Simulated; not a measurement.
## P on a Si site in SiO₂

These are results of DFT PBE, scalar-relativistic, plane waves, PAW, not measurements. (420 eV cutoff, 2×2×2 k-mesh, shifted by half a step, Gaussian smearing of 0.01 eV, collinear spin)

Host crystal, relaxed:

```
Si O
1.0
     5.10538    0.00000    0.00000
    -2.55269    4.42139    0.00000
     0.00000    0.00000    5.58505
Si O
3 6
Direct
  0.00000 0.50000 0.33333
  0.50000 0.50000 0.66667
  0.50000 0.00000 0.00000
  0.58396 0.79198 0.83333
  0.79198 0.58396 0.50000
  0.79198 0.20802 0.16667
  0.41604 0.20802 0.83333
  0.20802 0.41604 0.50000
  0.20802 0.79198 0.16667
```

Supercell of 36 atoms, rows in host cell vectors: 1 0 1; 1 0 -1; 1 2 0. Atoms relax at the host's cell, keeping the symmetry that the supercell leaves at the site. The cell is small, so energies carry finite-size errors of tenths of an eV. The host's Kohn–Sham gap is 5.54 eV. Atoms are taken from and returned to the elements' standard states.

Defect: P on a Si site at (0.000, 0.500, 0.333) of the host cell.

Question: What is the formation energy of the neutral defect?

Answer: 5.06 eV.

Question: Does the neutral defect carry a moment, and how do its surroundings relax?

Answer: It changes the cell's moment by 1.00 μB. The nearest neighbours before are 4 O at 1.62 Å; after relaxation the atoms near the site are 2 O at 1.62 Å, 2 O at 1.73 Å; the largest move is 0.64 Å.

Cost: 5 of the runs behind this (inputs of 2 to 36 atoms) needed 1.4 s to 8.6 min of wall time each (median 5.6 s), on 1 to 4 threads of Arm Neoverse V1 or Intel Xeon Platinum 8559C (Emerald Rapids), where recorded. Of these: PBE single point, 2 s on 4 threads; PBE relaxation, 8.6 min on 4 threads. Each time covers all that its run computed. Some machines were shared, and the program was a development build.
